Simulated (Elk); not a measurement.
## Compton profiles of TlCl (Pm-3m)

```
Tl Cl
1.0
     3.83400    0.00000    0.00000
     0.00000    3.83400    0.00000
     0.00000    0.00000    3.83400
Tl Cl
1 1
Direct
  0.00000 0.00000 0.00000
  0.50000 0.50000 0.50000
```

Level of theory, where no other is named: PBEsol, all-electron APW+lo in Elk 11.2.3 with local patches, scalar-relativistic. k mesh 8×8×8, Fermi-Dirac smearing of 0.027 eV, RKmax 7.5. Cell and positions are as listed in the database, not relaxed.

The momentum density of the 26 electrons in bands (cores left out) is summed up to 8 bohr⁻¹ and integrated over planes: J(p) = ∬ ρ(p) d²p⊥, in electrons a cell per bohr⁻¹, impulse approximation, no correlation correction.

Question: What are the directional profiles (Cartesian directions)?

Answer: 

```
p (bohr⁻¹)  J[100]  J[110]  J[111]
      0.00  10.140  10.039  10.201
      0.25   9.638   9.606   9.446
      0.50   8.102   8.270   8.307
      0.75   6.411   6.356   6.433
      1.00   4.840   4.797   4.722
      1.25   3.783   3.806   3.907
      1.50   3.012   3.016   2.962
      1.75   2.329   2.320   2.287
      2.00   1.744   1.739   1.753
      2.25   1.267   1.266   1.290
      2.50   0.890   0.898   0.892
      2.75   0.626   0.625   0.622
      3.00   0.438   0.435   0.433
      3.25   0.304   0.306   0.307
      3.50   0.221   0.221   0.221
      3.75   0.167   0.168   0.168
      4.00   0.135   0.136   0.136
```

Question: How many electrons have |p| along the first direction under 4 bohr⁻¹, and how large is the anisotropy?

Answer: Twice the area under J[100] is 24.45 (the cutoff trims the planes, and the coarse grid in p adds an error of a per cent or so) of 26; the rest lies at higher momentum, in the tails that orthogonality to the cores and any tightly bound shells give, or beyond the cutoff. Against J[100], the largest difference is J[111] − J[100] near p = 0.50, 0.205, or 2.0 % of J(0).

Known limits: no spin-orbit coupling on heavy atoms; an audit marked the listed cell as up to 0.3 per cent off later refinements; this read-out of Elk was held against a second program or published values on a few crystals only; momentum cutoff trims the tails of tight shells.

Timing: the Elk run behind this (2 atoms in its input, one SCF iteration) took 1.8 min of wall time on one thread of Arm Neoverse V1. Command: `OMP_NUM_THREADS=1 elk`. The host was shared, so the time is rough.
